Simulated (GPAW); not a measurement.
# Cu3Sn (Fm-3m) in GPAW: convergence with density grid spacing (A)

Aim: find how far density grid spacing (A) must go before the results for Cu3Sn settle, at r2SCAN. This setting moves, with any that are tied to it; all else stays.

Program: GPAW 26.7.0. These are calculated values, not measurements. Logs are shortened: lines on timing, memory, paths and dates and some standing lists are left out, and cuts for length are marked. The log counts tension as positive stress, the text compression.

## (1) Starting point

Symmetry: Fm-3m, No. 225, cubic system. The conventional cell has a = 6.166 Å, b = 6.166 Å, c = 6.166 Å, α = 90.00°, β = 90.00°, γ = 90.00°. Around Sn (site symmetry m-3m) lie 8 Cu at 2.67 Å. Cu (site symmetry -43m) has 4 Sn at 2.67 Å and 4 Cu at 2.67 Å as nearest neighbours. Cu (site symmetry m-3m) has 8 Cu at 2.67 Å as nearest neighbours.

The cell comes from a database or a generator and needn't be the stable form of this composition.

## (2) With density grid spacing (A) 0.24

File run.py:

```python
from ase.dft.bandgap import bandgap
from ase.io import read, write
from ase.units import GPa
from gpaw import GPAW, PW

atoms = read('Cu3Sn.xyz')

calc = GPAW(mode=PW(600),
            h=0.24,
            xc='MGGA_X_R2SCAN+MGGA_C_R2SCAN',
            kpts={'size': (6, 6, 6), 'gamma': True},
            occupations={'name': 'fermi-dirac', 'width': 0.05},
            nbands=42,
            convergence={'density': 1e-05, 'energy': 1e-05},
            maxiter=100,
            txt='gpaw.txt')
atoms.calc = calc
energy = atoms.get_potential_energy()
forces = atoms.get_forces()
stress = atoms.get_stress()
calc.write('gs.gpw')
write('result.traj', atoms)
print(f'Energy: {energy:.6f} eV')
print('Forces (eV/A):')
print(forces.round(4))
print('Stress (GPa):', (stress / GPa).round(3))
print('Fermi level:', round(calc.get_fermi_level(), 4), 'eV')
print(f'Gap: {bandgap(calc)[0]:.4f} eV, direct: {bandgap(calc, direct=True)[0]:.4f} eV')
```

File Cu3Sn.xyz:

```xyz
4
Lattice="0.0000000000 3.0830250000 3.0830250000 3.0830250000 0.0000000000 3.0830250000 3.0830250000 3.0830250000 0.0000000000" Properties=species:S:1:pos:R:3 pbc="T T T"
Sn     0.0000000000      0.0000000000      0.0000000000
Cu     1.5415125000      1.5415125000      1.5415125000
Cu     4.6245375000      4.6245375000      4.6245375000
Cu     3.0830250000      3.0830250000      3.0830250000
```

Potentials or basis: GPAW PAW data sets (gpaw-data 1.2.1), pw.

Started as:

```console
OMP_NUM_THREADS=1 python run.py
```

gpaw.txt:

```text
__  _  _
 | _ |_)|_||  |
 |__||  | ||/\| - 26.7.0

Input parameters:
  mode=PW(ecut=600.0),
  convergence={'density': 1e-05, 'energy': 1e-05},
  h=0.24,
  kpts=MonkhorstPack(size=(6, 6, 6), gamma=True),
  maxiter=100,
  nbands=42,
  occupations=Occupations(name='fermi-dirac', width=0.05),
  xc=XC(name='MGGA_X_R2SCAN+MGGA_C_R2SCAN')

Diagonalizing LCAO Hamiltonian
Converting LCAO to pw mode

                     Cu

                Cu

            Cu

       Sn

Atoms  # Å, Bohr magnetons
|   | symbol |        x |        y |        z |    initial magnetic moments |
|---|--------|----------|----------|----------|-----------------------------|
| 0 |     Sn | 0.000000 | 0.000000 | 0.000000 | ( 0.0000,  0.0000,  0.0000) |
| 1 |     Cu | 1.541513 | 1.541513 | 1.541513 | ( 0.0000,  0.0000,  0.0000) |
| 2 |     Cu | 4.624537 | 4.624537 | 4.624537 | ( 0.0000,  0.0000,  0.0000) |
| 3 |     Cu | 3.083025 | 3.083025 | 3.083025 | ( 0.0000,  0.0000,  0.0000) |

Unit cell  # Å
| periodic |        x |        y |        z |  lengths |    angles |
|----------|----------|----------|----------|----------|-----------|
|      yes | 0.000000 | 3.083025 | 3.083025 | 4.360056 | 60.000000 |
|      yes | 3.083025 | 0.000000 | 3.083025 | 4.360056 | 60.000000 |
|      yes | 3.083025 | 3.083025 | 0.000000 | 4.360056 | 60.000000 |

Number of symmetries: 48
Symmetry operations  # r_c * U_cc + t_c -> r_c
|    | kind |            matrix            |
|----|------|------------------------------|
|  0 |  σ   |  1, 0, 0,  1, 0,-1,  1,-1, 0 |
|  1 |  C2  |  1, 0, 0,  1,-1, 0,  1, 0,-1 |
|  2 |  E   |  1, 0, 0,  0, 1, 0,  0, 0, 1 |
|  3 |  σ   |  1, 0, 0,  0, 0, 1,  0, 1, 0 |
|  4 |  C4  |  1, 0,-1,  1, 0, 0,  1,-1, 0 |
|  5 |  S6  |  1, 0,-1,  1,-1, 0,  1, 0, 0 |
|  6 |  σ   |  1, 0,-1,  0, 1,-1,  0, 0,-1 |
|  7 |  C3  |  1, 0,-1,  0, 0,-1,  0, 1,-1 |
|  8 |  S6  |  1,-1, 0,  1, 0, 0,  1, 0,-1 |
|  9 |  C4  |  1,-1, 0,  1, 0,-1,  1, 0, 0 |
| 10 |  C3  |  1,-1, 0,  0,-1, 1,  0,-1, 0 |
| 11 |  σ   |  1,-1, 0,  0,-1, 0,  0,-1, 1 |
| 12 |  σ   |  0, 1, 0,  1, 0, 0,  0, 0, 1 |
| 13 |  C4  |  0, 1, 0,  0, 1,-1, -1, 1, 0 |
| 14 |  C3  |  0, 1, 0,  0, 0, 1,  1, 0, 0 |
| 15 |  S6  |  0, 1, 0, -1, 1, 0,  0, 1,-1 |
| 16 |  C2  |  0, 1,-1,  1, 0,-1,  0, 0,-1 |
| 17 |  σ   |  0, 1,-1,  0, 1, 0, -1, 1, 0 |
| 18 |  S4  |  0, 1,-1,  0, 0,-1,  1, 0,-1 |
| 19 |  C4  |  0, 1,-1, -1, 1, 0,  0, 1, 0 |
| 20 |  C3  |  0, 0, 1,  1, 0, 0,  0, 1, 0 |
| 21 |  σ   |  0, 0, 1,  0, 1, 0,  1, 0, 0 |
| 22 |  S6  |  0, 0, 1,  0,-1, 1, -1, 0, 1 |
| 23 |  C4  |  0, 0, 1, -1, 0, 1,  0,-1, 1 |
| 24 |  S4  |  0, 0,-1,  1, 0,-1,  0, 1,-1 |
| 25 |  C3  |  0, 0,-1,  0, 1,-1,  1, 0,-1 |
| 26 |  C2  |  0, 0,-1,  0,-1, 0, -1, 0, 0 |
| 27 |  S6  |  0, 0,-1, -1, 0, 0,  0,-1, 0 |
| 28 |  S4  |  0,-1, 1,  1,-1, 0,  0,-1, 0 |
| 29 |  C4  |  0,-1, 1,  0, 0, 1, -1, 0, 1 |
| 30 |  C2  |  0,-1, 1,  0,-1, 0,  1,-1, 0 |
| 31 |  σ   |  0,-1, 1, -1, 0, 1,  0, 0, 1 |
| 32 |  C3  |  0,-1, 0,  1,-1, 0,  0,-1, 1 |
| 33 |  S6  |  0,-1, 0,  0, 0,-1, -1, 0, 0 |
| 34 |  S4  |  0,-1, 0,  0,-1, 1,  1,-1, 0 |
| 35 |  C2  |  0,-1, 0, -1, 0, 0,  0, 0,-1 |
| 36 |  C2  | -1, 1, 0,  0, 1, 0,  0, 1,-1 |
| 37 |  S6  | -1, 1, 0,  0, 1,-1,  0, 1, 0 |
| 38 |  S4  | -1, 1, 0, -1, 0, 1, -1, 0, 0 |
| 39 |  C3  | -1, 1, 0, -1, 0, 0, -1, 0, 1 |
| 40 |  S6  | -1, 0, 1,  0, 0, 1,  0,-1, 1 |
| 41 |  C2  | -1, 0, 1,  0,-1, 1,  0, 0, 1 |
| 42 |  C3  | -1, 0, 1, -1, 1, 0, -1, 0, 0 |
| 43 |  S4  | -1, 0, 1, -1, 0, 0, -1, 1, 0 |
| 44 |  C2  | -1, 0, 0,  0, 0,-1,  0,-1, 0 |
| 45 |  i   | -1, 0, 0,  0,-1, 0,  0, 0,-1 |
| 46 |  σ   | -1, 0, 0, -1, 1, 0, -1, 0, 1 |
| 47 |  C2  | -1, 0, 0, -1, 0, 1, -1, 1, 0 |

BZ-sampling:
  Number of BZ points: 216
  Number of IBZ points: 16

  Monkhorst-Pack size: [6, 6, 6]
  Monkhorst-Pack shift: [0.08333333333333333, 0.08333333333333333, 0.08333333333333333]

K-points  # in reciprocal-cell coordinates
|     |                                coordinates |     weight |
|-----|--------------------------------------------|------------|
|   0 | (  0.00000000,   0.00000000,   0.00000000) | 0.00462963 |
|   1 | (  0.16666667,   0.16666667,   0.00000000) | 0.02777778 |
|   2 | (  0.16666667,   0.16666667,   0.16666667) | 0.03703704 |
|   3 | (  0.33333333,   0.16666667,   0.16666667) | 0.05555556 |
|   4 | (  0.33333333,   0.33333333,  -0.33333333) | 0.05555556 |
|   5 | (  0.33333333,   0.33333333,   0.00000000) | 0.02777778 |
|   6 | (  0.33333333,   0.33333333,   0.16666667) | 0.11111111 |
|   7 | (  0.33333333,   0.33333333,   0.33333333) | 0.03703704 |
|   8 | (  0.50000000,   0.33333333,  -0.33333333) | 0.11111111 |
|   9 | (  0.50000000,   0.33333333,  -0.16666667) | 0.05555556 |
| ... |                                            |            |
|  15 | (  0.50000000,   0.50000000,   0.50000000) | 0.01851852 |

Plane wave coefficients: 1980
Cutoff: 600.0 eV

Spin-components: 1 (collinear spins)
Bands:           42
Projectors:      24
Spin-degeneracy: 2
Datatype:        complex128

Parallelization:
  kpt:    1
  domain: 1
  band:   1

Density:
  Valence electrons: 47.0
  Components: 1
  Grid points: [20 20 20]
  Charge: 0.0  # |e|

Potential:
  Grid points: [20 20 20]

species:
  Sn:
    name:    Tin
    Z:       50.0
    valence: 14
    core:    36
    charge:  0.0  # [|e|]
    compensation charges:
      type: gauss
      rc: 0.38  # [Å]
      lmax: 2
    cutoffs:
      filter: 2.23  # [Å]
      core: 2.35  # [Å]
    projectors
    | kind |    occ | energy [eV] | rcut [Å] |
    |------|--------|-------------|----------|
    |   5s |  2.000 |     -10.538 |    1.201 |
    |   5p |  2.000 |      -3.696 |    1.270 |
    |   4d | 10.000 |     -25.845 |    1.185 |
    |    s |        |      16.674 |    1.201 |
    |    p |        |      23.515 |    1.270 |
    |    d |        |       1.367 |    1.185 |

    Using partial waves for Sn as LCAO basis

  Cu:
    name:    Copper
    Z:       29.0
    valence: 11
    core:    18
    charge:  0.0  # [|e|]
    compensation charges:
      type: gauss
      rc: 0.33  # [Å]
      lmax: 2
    cutoffs:
      filter: 2.06  # [Å]
      core: 2.43  # [Å]
    projectors
    | kind |    occ | energy [eV] | rcut [Å] |
    |------|--------|-------------|----------|
    |   4s |  1.000 |      -4.609 |    1.164 |
    |   4p |  0.000 |      -0.698 |    1.164 |
    |   3d | 10.000 |      -5.039 |    1.058 |
    |    s |        |      22.603 |    1.164 |
    |    p |        |      26.513 |    1.164 |
    |    d |        |      22.172 |    1.058 |

    Using partial waves for Cu as LCAO basis

Reference energy: -303075.048830  # eV

eigensolver:
  PPCG
  Converge bands: occupied
  niter=2

density mixing:
  MSR1-Mixer
  Pratt-step length: 0.05
  Maximum mixing coefficient: 0.75
  Old densities: 10
  SVD Regularization: 0.005
  Good broyden scale: 1.0
  Trust region scale: 1.0
  Backstep threshold: 4.0
  History deletion threshold: 6.0
  Fourier metric: weight=20.0, sigma=0.015

occupation numbers:
  Fermi-Dirac:
    width: 0.0500  # eV

poisson solver:
  ecut: 4800.0  # eV

xc functional:
  name: MGGA_X_R2SCAN+MGGA_C_R2SCAN with 2 nearest neighbor stencil

convergence criteria:
- Maximum integral of absolute [dens]ity change: 1e-05 electrons / valence electron
- Maximum [total energy] change in last 3 cyles: 1e-05 eV / valence electron
- Maximum integral of absolute [eigenst]ate change: 4e-08 eV^2 / valence electron
maximum number of iterations: 100

SCF iterations
|iter     | |      energy | eigst |  dens |
|---------|-|-------------|-------|-------|
|iter:   1| |  -51.008336 | +0.36 |       |
|iter:   2| |  -48.175205 | -1.11 | -1.07 |
|iter:   3| |  -47.707237 | -1.94 | -1.24 |
|iter:   4| |  -47.684838 | -2.14 | -1.49 |
|iter:   5| |  -47.735700 | -2.48 | -1.84 |
|iter:   6| |  -47.741026 | -3.06 | -2.08 |
|iter:   7| |  -47.740731 | -4.20 | -2.50 |
|iter:   8| |  -47.740673c| -4.92 | -2.93 |
|iter:   9| |  -47.740636c| -5.61 | -3.64 |
|iter:  10| |  -47.740597c| -6.38 | -3.56 |
|iter:  11| |  -47.740593c| -7.12 | -3.99 |
|iter:  12| |  -47.740594c| -8.45c| -4.73 |
|iter:  13| |  -47.740594c| -8.47c| -5.25c|

Converged in 13 steps
Energy contributions relative to reference atoms: (reference = -303075.048830)

Energy contributions:
  Kinetic:           7.557471
  Coulomb:          -9.617221
  Zero:             -0.032833
  External:          0.000000
  Xc:              -45.640893
  Entropy:          -0.014237
  Spinorbit:         0.000000
  ----------------------------
  Free energy:     -47.747713
  Extrapolated:    -47.740594

dipole moment: (-20.596251, -20.596251, -20.596251)  # |e|*Ang

Fermi level: 8.526
Eigenvalues  # (at kpt = [0.000, 0.000, 0.000])
| band index |      eig [eV] | occ [0-2] |
|------------|---------------|-----------|
|          0 |       -13.713 |     2.000 |
|        ... |               |           |
|         13 |         5.037 |     2.000 |
|         14 |         5.790 |     2.000 |
|         15 |         5.790 |     2.000 |
|         16 |         5.800 |     2.000 |
|         17 |         5.800 |     2.000 |
|         18 |         5.800 |     2.000 |
[... 8 lines left out ...]
|         27 |        12.212 |     0.000 |
|         28 |        13.203 |     0.000 |
|        ... |               |           |
|         41 |        33.257 |     0.000 |

No gap
No difference between direct/indirect transitions

Forces  # eV/Ang
|        x |        y |        z |
|----------|----------|----------|
|  0.00000 | -0.00000 |  0.00000 |  # Sn   0
| -0.00000 |  0.00000 | -0.00000 |  # Cu   1
|  0.00000 |  0.00000 | -0.00000 |  # Cu   2
| -0.00000 |  0.00000 |  0.00000 |  # Cu   3

Stress tensor  # eV/Ang^3
|         x |         y |         z |
|-----------|-----------|-----------|
|  0.025697 | -0.000000 |  0.000000 |
| -0.000000 |  0.025697 | -0.000000 |
|  0.000000 | -0.000000 |  0.025697 |

# Writing to gs.gpw (mode='')
```

Run time: 28 s. Hardware: 1 thread of Intel Xeon 6975P-C (Granite Rapids), shared host; peak memory 0.33 GiB.

Results:

```
Free energy            : -47.7477 eV
Pressure               : -4.1 GPa
Band gap on the k mesh : none (metal or under the smearing width)
```

## (3) With density grid spacing (A) 0.2

run.py: that of step 2 with these lines changed.

```diff
@@ -8,3 +8,3 @@
 calc = GPAW(mode=PW(600),
-            h=0.24,
+            h=0.2,
             xc='MGGA_X_R2SCAN+MGGA_C_R2SCAN',
```

Cu3Sn.xyz is that of step 2.

Potentials or basis: GPAW PAW data sets (gpaw-data 1.2.1), pw.

Started as:

```console
OMP_NUM_THREADS=1 python run.py
```

Wall time 48 s (1 thread of Intel Xeon 6975P-C (Granite Rapids), shared host); peak memory 0.35 GiB.

What came out:

| Item | Value |
| --- | --- |
| Free energy | -47.7438 eV |
| Pressure | -4.1 GPa |
| Band gap on the k mesh | none (metal or under the smearing width) |

## (4) With density grid spacing (A) 0.17

run.py: that of step 3 with these lines changed.

```diff
@@ -8,3 +8,3 @@
 calc = GPAW(mode=PW(600),
-            h=0.2,
+            h=0.17,
             xc='MGGA_X_R2SCAN+MGGA_C_R2SCAN',
```

Cu3Sn.xyz is that of step 3.

Started as:

```console
OMP_NUM_THREADS=1 python run.py
```

Wall time 80 s (1 thread of Intel Xeon 6975P-C (Granite Rapids), shared host); peak memory 0.36 GiB.

What came out:

| Item | Value |
| --- | --- |
| Free energy | -47.7442 eV |
| Pressure | -4.1 GPa |
| Band gap on the k mesh | none (metal or under the smearing width) |

## (5) With density grid spacing (A) 0.15

run.py: that of step 4 with these lines changed.

```diff
@@ -8,3 +8,3 @@
 calc = GPAW(mode=PW(600),
-            h=0.17,
+            h=0.15,
             xc='MGGA_X_R2SCAN+MGGA_C_R2SCAN',
```

Cu3Sn.xyz is that of step 4.

Started as:

```console
OMP_NUM_THREADS=1 python run.py
```

It took 79 s on 1 thread of Intel Xeon 6975P-C (Granite Rapids), shared host; peak memory 0.38 GiB.

Results (log left out):

```
Free energy            : -47.7444 eV
Pressure               : -4.1 GPa
Band gap on the k mesh : none (metal or under the smearing width)
```

## (6) With density grid spacing (A) 0.13

run.py: that of step 5 with these lines changed.

```diff
@@ -8,3 +8,3 @@
 calc = GPAW(mode=PW(600),
-            h=0.15,
+            h=0.13,
             xc='MGGA_X_R2SCAN+MGGA_C_R2SCAN',
```

Cu3Sn.xyz is that of step 5.

Potentials or basis: GPAW PAW data sets (gpaw-data 1.2.1), pw.

Started as:

```console
OMP_NUM_THREADS=1 python run.py
```

Wall time 2.4 min (1 thread of Intel Xeon 6975P-C (Granite Rapids), shared host); peak memory 0.43 GiB.

It converged, with:

- Free energy: -47.7446 eV
- Pressure: -4.1 GPa
- Band gap on the k mesh: none (metal or under the smearing width)

## (7) With density grid spacing (A) 0.11

run.py: that of step 6 with these lines changed.

```diff
@@ -8,3 +8,3 @@
 calc = GPAW(mode=PW(600),
-            h=0.13,
+            h=0.11,
             xc='MGGA_X_R2SCAN+MGGA_C_R2SCAN',
```

Cu3Sn.xyz is that of step 6.

Started as:

```console
OMP_NUM_THREADS=1 python run.py
```

Wall time 2.9 min (1 thread of Intel Xeon 6975P-C (Granite Rapids), shared host); peak memory 0.49 GiB.

Results (log left out):

- Free energy: -47.7447 eV
- Pressure: -4.1 GPa
- Band gap on the k mesh: none (metal or under the smearing width)

## (8) With density grid spacing (A) 0.09

run.py: that of step 7 with these lines changed.

```diff
@@ -8,3 +8,3 @@
 calc = GPAW(mode=PW(600),
-            h=0.11,
+            h=0.09,
             xc='MGGA_X_R2SCAN+MGGA_C_R2SCAN',
```

Cu3Sn.xyz is that of step 7.

Started as:

```console
OMP_NUM_THREADS=1 python run.py
```

Wall time 6.9 min (1 thread of Intel Xeon 6975P-C (Granite Rapids), shared host); peak memory 0.66 GiB.

The run converged. Its results:

```yaml
Free_energy: -47.7448 eV
Pressure: -4.1 GPa
Band_gap_on_the_k_mesh: none (metal or under the smearing width)
```

## (9) Summary

```tsv
density grid spacing (A)	energy less the tightest run, at zero smearing (meV/atom)	SCF cycles	CPU time (s)	peak memory (GiB)
0.24	-0.73	13	28	0.33
0.2	0.25	13	48	0.35
0.17	0.16	13	80	0.36
0.15	0.10	13	79	0.38
0.13	0.05	13	140	0.43
0.11	0.02	13	170	0.49
0.09	0.00	13	400	0.66
```

Against the tightest run, the energy stays within 1 meV/atom from 0.24 on. The tightest run that finished is the yardstick and may itself not be fully converged.

Caveats: with these Cu and Au data sets, volumes or pressures lay over 1.5 % or 2 GPa off other programs in two to four cells of ten; the PAW data sets were made with another functional, which shifts forces and pressure a little.
